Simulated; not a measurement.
A run of the program:

input.yaml

```yaml
crystal:
  lattice:
    - [2.9121517351, 0.0, 0.0]
    - [-1.4560758676, 2.5219973823, 0.0]
    - [0.0, 0.0, 10.55527]
  atoms:
    - { symbol: Ni, position: [0.0, 0.0, 0.5], spin: 0.75 }
    - { symbol: Ni, position: [0.0, 0.0, 0.0], spin: 0.75 }
    - { symbol: O, position: [0.3333333333, 0.6666666667, 0.589079] }
    - { symbol: O, position: [0.3333333333, 0.6666666667, 0.910921] }
    - { symbol: O, position: [0.6666666667, 0.3333333333, 0.410921] }
    - { symbol: O, position: [0.6666666667, 0.3333333333, 0.089079] }
hamiltonian:
  xc: pbe
  pseudopotentials: { kind: paw }
magnetization:
  spin_polarized: true
  initial_magnetization: 1.5
  spin_locking: { lock_magnetization: hard }
kpoints:
  mp_grid: { grid: [9, 9, 2] }
scf:
  occupations: { method: fermi_dirac, width: 0.05 }
  lower_state_search: "off"
output:
  forces: true
  stress: true
  eigenvalues: true
```

Potentials or basis: built-in PAW.

Run with:

```sh
$ dft run input.yaml --threads 2 --pin off --max-ram 5632MiB --backend cpu --events-out ev --progress --plain --runs-dir out
```

Hardware: 2 threads of Intel(R) Xeon(R) Platinum 8488C (Sapphire Rapids), with other jobs on the host.

Task: Estimate the wall time of this run.

Result: It took 4.8 s on 2 threads of Intel(R) Xeon(R) Platinum 8488C (Sapphire Rapids), on a shared host, peak memory 0.46 GiB. Counts: scf iterations 14, plane waves 1523, k points 24, bands 37.
